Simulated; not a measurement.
# YbMg2Bi2 (P-3m1): other levels of theory at one geometry

An exercise on one series of results from a longer session: the logs are not shown, and one member is left open.

Program: an electronic-structure code. Level of theory: DFT at several levels, plane waves, PAW. These are calculated values, not measurements.

### The starting structure

Symmetry: P-3m1, No. 164, trigonal system. The conventional cell has a = 4.794 Å, b = 4.794 Å, c = 7.645 Å, α = 90.00°, β = 90.00°, γ = 120.00°. Around Yb (site symmetry -3m) lie 6 Bi at 3.31 Å. Mg (site symmetry 3m) is surrounded by 4 Bi at 2.95 to 3.01 Å. Bi (site symmetry 3m) is surrounded by 4 Mg at 2.95 to 3.01 Å and 3 Yb at 3.31 Å.

Structure file:

```
CELL_PARAMETERS angstrom
4.79386 0.00000 0.00000
-2.39693 4.15161 0.00000
0.00000 0.00000 7.64463
ATOMIC_POSITIONS crystal
Yb 0.00000 0.00000 0.00000
Mg 0.66667 0.33333 0.63056
Mg 0.33333 0.66667 0.36944
Bi 0.66667 0.33333 0.23722
Bi 0.33333 0.66667 0.76278
```

This cell comes from an earlier session at PBE: 30.429 Å³/atom at 0.00 GPa, on a 8×8×4 mesh, metallic.

Levels to run: PBE+SOC; r²SCAN; PBEsol; LDA. Hardware: 4 threads of Arm Neoverse V2, shared host.

The first run:

The input, input.yaml:

```yaml
crystal:
  lattice:
    - [4.7938625075, 0.0, 0.0]
    - [-2.3969312537, 4.1516067137, 0.0]
    - [0.0, 0.0, 7.6446306212]
  atoms:
    - { symbol: Yb, position: [0.0, 0.0, 0.0] }
    - { symbol: Mg, position: [0.6666666667, 0.3333333333, 0.6305613224] }
    - { symbol: Mg, position: [0.3333333333, 0.6666666667, 0.3694386776] }
    - { symbol: Bi, position: [0.6666666667, 0.3333333333, 0.2372162239] }
    - { symbol: Bi, position: [0.3333333333, 0.6666666667, 0.7627837761] }
basis:
  ecutwfc: 420
  ecutrho_ratio: 4
kpoints:
  mp_grid: { grid: [8, 8, 4] }
hamiltonian:
  xc: pbe
scf:
  occupations: { method: gaussian, width: 0.05 }
output:
  forces: true
  stress: true
  eigenvalues: true
  populations: true
  hubbard: { sites: [{ species: Yb, l: f }] }
  dos: { projected: true, de: 0.02 }
  write_density: true
  write_potential: true
  elf: true
  volumetric_format: npy
magnetization:
  noncollinear: true
  spin_orbit: true
```

Command:

```bash
$ dft run input.yaml --threads 4 --pin off --max-ram 7168MiB --backend cpu --events-out ev --progress --plain --runs-dir out
```

Steps of the session up to this table: PBE+SOC; r²SCAN; PBEsol; LDA.

One of the session's tables, all rows but one given; the rest of the session is left out.

| level | pressure (GPa) |
| --- | --- |
| PBE | 0.0 |
| LDA | ? |
| PBEsol | -1.7 |
| PBE+SOC | -0.1 |
| r²SCAN | -1.0 |

Estimate the missing values for LDA.

The run gave: pressure (GPa): -3.1. In the column «pressure (GPa)» it is the lowest.

The pressure runs from -3.1 GPa (LDA) to 0.0 GPa (PBE); a negative pressure means that level wants a smaller cell, a positive one a larger cell. Total energies of different levels have different zeros and can't be compared.

Wall times with 5 atoms in the input: LDA single point, 6.1 s; PBEsol single point, 6.2 s; r2SCAN single point, 14 s; PBE single point, 36 s; PBE single point with spin-orbit coupling, 56 s. They ran on 4 threads of Arm Neoverse V2. Each time covers all that its run computed. The machines were shared, so the times are rough. The program was a development build.
